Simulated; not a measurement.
NbN

Method: PBE with spin–orbit coupling; two-component spinors; PAW, 420 eV, 14×14×6 k-mesh, Gaussian smearing of 0.05 eV. The datasets are the program's generated set soft_2.

```
Nb N
1.0
     2.98306    0.00000    0.00000
    -1.49153    2.58340    0.00000
     0.00000    0.00000    5.56997
Nb N
2 2
Direct
  0.33333 0.66667 0.25000
  0.66667 0.33333 0.75000
  0.00000 0.00000 0.00000
  0.00000 0.00000 0.50000
```

The chain of runs began from a cell as deposited in COD, expanded in volume.

Magnetic state: non-magnetic, site spin moments none.

The cell is relaxed to zero pressure at this level.

Path: Γ–M–K–Γ–A–L–H–A | L–M | H–K, with Γ = (0.000, 0.000, 0.000), M = (0.500, 0.000, 0.000), K = (0.333, 0.333, 0.000), A = (0.000, 0.000, 0.500), L = (0.500, 0.000, 0.500), H = (0.333, 0.333, 0.500) in reciprocal vectors of the calculation's cell.

Task: Is it a metal or an insulator, and if it has a gap, where are the band edges on this path?

Result: A metal: bands cross the Fermi level.

Bands as a text map, energy in eV from the Fermi level (dashes), each leg drawn with the same width:
```
  5.57 |    *  *  **                           **    ****
  5.14 |   *    **   *    *           *   *  ***   ****  
  4.71 |***     ** ******  * * **** ***     **     *     
  4.29 |   *   *  **    **         *   ***    *        **
  3.86 | *    *  * ** *   * * *    **  *   * * **    *** 
  3.43 |*******      ****  *   ********** * ************ 
  3.00 | **************  ****** *        *** ****** *   *
  2.57 |* * *  *** **  *** *     **     *   ***      *   
  2.14 |   *  * *** **         **  **          *      ***
  1.71 |  **** * **  *               *****      ******* *
  1.29 | *** **       *       **         *       **      
  0.86 |           ** *   *****           **             
  0.43 |**   **      * *******            **     **      
  0.00 |--*-*--**---------***--------------*---**--------
 -0.43 |   *     * **    ***          *       *    *     
 -0.86 |**        *   *****  *      ***   *        ******
 -1.29 |*        *     * *    * ****   *    **           
 -1.71 | **          *         *        **   *           
 -2.14 |        *  *  * *                     *          
 -2.57 |**            **                       *         
 -3.00 |***    *    ****                        *        
 -3.43 |  *****      *  *                        **      
 -3.86 |*  ****     *  *                       ****      
 -4.29 |**    **    *******                   *          
 -4.71 |  *    *** *  *    *****     **  *** *  *  *     
 -5.14 |***     * ** ******* *  ********* * ** *   ******
 -5.57 | * *         **       *               *     ***  
 -6.00 |    ***  *  *      *        ******     *****   * 
        Γ    M    K    Γ    A    L    H    AL     MH    K
```

The starting moments died out; a magnetic state reached from other starts isn't excluded.

Timing: a run of the calculation behind this (4 atoms in its input, 3 SCF iterations) took 78 s (wall time) on 4 threads of Arm Neoverse V2, with a peak memory of 1 GiB. Launch command: `dft run input.yaml --threads 4 --pin off --max-ram 7168MiB --backend cpu --events-out ev --progress --plain --runs-dir out`. The host was shared, so the time is rough. The program was a development build.
